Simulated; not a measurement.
## LiAg: the change of pressure with volume scale

Results calculated with an electronic-structure code, not measured. Periodic Kohn-Sham DFT of a crystal at fixed atoms, scaled to volume_scale times the given cell; pressure positive in compression, energy less spherical unpolarised free atoms, largest_vzz the field gradient of largest size among the nuclei.

The cell before it is scaled or strained (space group Pm-3m, No. 221):
```
CELL_PARAMETERS angstrom
3.16800 0.00000 0.00000
0.00000 3.16800 0.00000
0.00000 0.00000 3.16800
ATOMIC_POSITIONS crystal
Li 0.00000 0.00000 0.00000
Ag 0.50000 0.50000 0.50000
```

Settings of every row: method frozen-core PAW; functional PBE; relativity scalar; k mesh 13x13x13; filling fermi-dirac; smearing width 0.05 eV; wave cutoff 420 eV; paw set soft_2.

Atom start moment: 0 on all atoms.

| row | volume scale | V (Å³/atom) | pressure (GPa) |
| --- | --- | --- | --- |
| 1 | 0.9405 | 14.951 | 3.491 |
| 2 | 0.97 | 15.42 | ? |
| 3 | 1 | 15.897 | 0.385 |
| 4 | 1.03 | 16.374 | -0.82 |
| 5 | 1.06 | 16.851 | -1.834 |

Question: what pressure should row 2 give?

Worked fit of pressure. Take u = (V_r/V)^(2/3) − 1 with V_r = 16.136 Å³ an atom, which is twice the finite (Eulerian) strain; such expansions in the strain, on which the Birch-Murnaghan equation of state is built, carry the rest volume and the bulk modulus. The shown rows have u = 0.05216, 0.01, -0.00971, -0.02849. Least squares give pressure = −0.246 + 61.33 × u + 197.64 × u² GPa; a straight line predicts inner rows, each left out in turn, worse (root mean square 0.2 against 0.0059 GPa). The rows lie off it by 0.000, -0.002, 0.003, -0.001. The pressure vanishes at u = 0.0040, or V = 16.04 Å³ an atom, and there the bulk modulus at fixed shape and fractions is B = −V dP/dV = (2/3)(1 + u) dP/du = 42.1 GPa. The withheld row has u = 0.03072, so the fit gives −0.246 + 61.33 × (0.03072) + 197.64 × (0.03072)² = 1.825 GPa.

The calculation gave 1.818 GPa. The fit lies 0.007 GPa (0.13 % of the column's range) above it; its largest miss of a shown row is 0.003 GPa.

Time and hardware: 5 timed runs behind this (inputs of 2 atoms) needed 3.5 to 16 s of wall time each (median 3.5 s), on one thread (processor not recorded). The program was a development build.
